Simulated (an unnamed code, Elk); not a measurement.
# Where the states of LaSb lie

```cif
data_structure
_symmetry_space_group_name_H-M 'P 1'
_symmetry_Int_Tables_number 1
_cell_length_a 4.6403
_cell_length_b 4.6403
_cell_length_c 4.6403
_cell_angle_alpha 60.000
_cell_angle_beta 60.000
_cell_angle_gamma 60.000
_cell_volume 70.65
loop_
_atom_site_label
_atom_site_type_symbol
_atom_site_fract_x
_atom_site_fract_y
_atom_site_fract_z
_atom_site_occupancy
La1 La 0.00000 0.00000 0.00000 1
Sb1 Sb 0.50000 0.50000 0.50000 1
```

The runs use the primitive cell with vectors (0.000, 3.281, 3.281), (3.281, 0.000, 3.281), (3.281, 3.281, 0.000) Å, to which the k mesh refers.

Structure from Materials Project entry mp-1065 (possibly hypothetical), not relaxed further.

No spin–orbit coupling, which matters for the heavy atoms here.

Computed with DFT, PBE, all-electron APW+lo, Dirac cores, scalar-relativistic bands in Elk 11.2.3 with local patches.

The runs use a Γ-centred 9×9×9 k mesh, Fermi–Dirac smearing of 0.0816 eV, R·Kmax = 8 on the mean sphere radius, lmax = 10, no spin polarisation; local orbitals for empty d or f shells were added to the species files; the unnamed code's LAPW agrees with Elk's plain run of this crystal in finding no gap (where the two part, Elk's levels and gaps are left out).

States per eV and cell, averaged over 0.4 eV, from -3.2 to 3.9 eV, with energies (bin centres) from the Fermi level; empty bins are left out. The partial columns, the largest 4 alone, are parts inside the muffin-tin spheres by angular momentum, or the part between the spheres (interstitial), summed over atoms of an element.

| E (eV) | total | La f | interstitial | La d | Sb p |
| --- | --- | --- | --- | --- | --- |
| -3.1 | 0.17 | 0.00 | 0.10 | 0.01 | 0.04 |
| -2.7 | 0.96 | 0.00 | 0.58 | 0.06 | 0.26 |
| -2.3 | 1.84 | 0.01 | 1.08 | 0.12 | 0.51 |
| -2.0 | 1.47 | 0.01 | 0.84 | 0.10 | 0.43 |
| -1.6 | 3.33 | 0.03 | 1.72 | 0.41 | 1.05 |
| -1.2 | 4.48 | 0.08 | 2.26 | 0.58 | 1.43 |
| -0.8 | 2.31 | 0.10 | 1.13 | 0.26 | 0.75 |
| -0.4 | 0.87 | 0.06 | 0.40 | 0.08 | 0.29 |
| 0.0 | 0.18 | 0.02 | 0.09 | 0.02 | 0.05 |
| 0.4 | 0.31 | 0.03 | 0.17 | 0.07 | 0.02 |
| 0.7 | 0.76 | 0.13 | 0.38 | 0.18 | 0.05 |
| 1.1 | 1.68 | 0.52 | 0.70 | 0.34 | 0.08 |
| 1.5 | 3.59 | 1.98 | 1.00 | 0.47 | 0.07 |
| 1.9 | 17.36 | 15.09 | 1.53 | 0.58 | 0.04 |
| 2.3 | 14.28 | 12.74 | 0.94 | 0.49 | 0.05 |
| 2.7 | 3.79 | 1.95 | 0.78 | 0.89 | 0.09 |
| 3.1 | 3.85 | 0.83 | 1.19 | 1.56 | 0.12 |
| 3.4 | 4.10 | 0.51 | 1.40 | 1.80 | 0.19 |
| 3.8 | 3.41 | 0.27 | 1.17 | 1.57 | 0.21 |

Wall-clock times with 2 atoms in the input: unnamed code, 19 s on one thread (processor not recorded). The unnamed code was a development build.
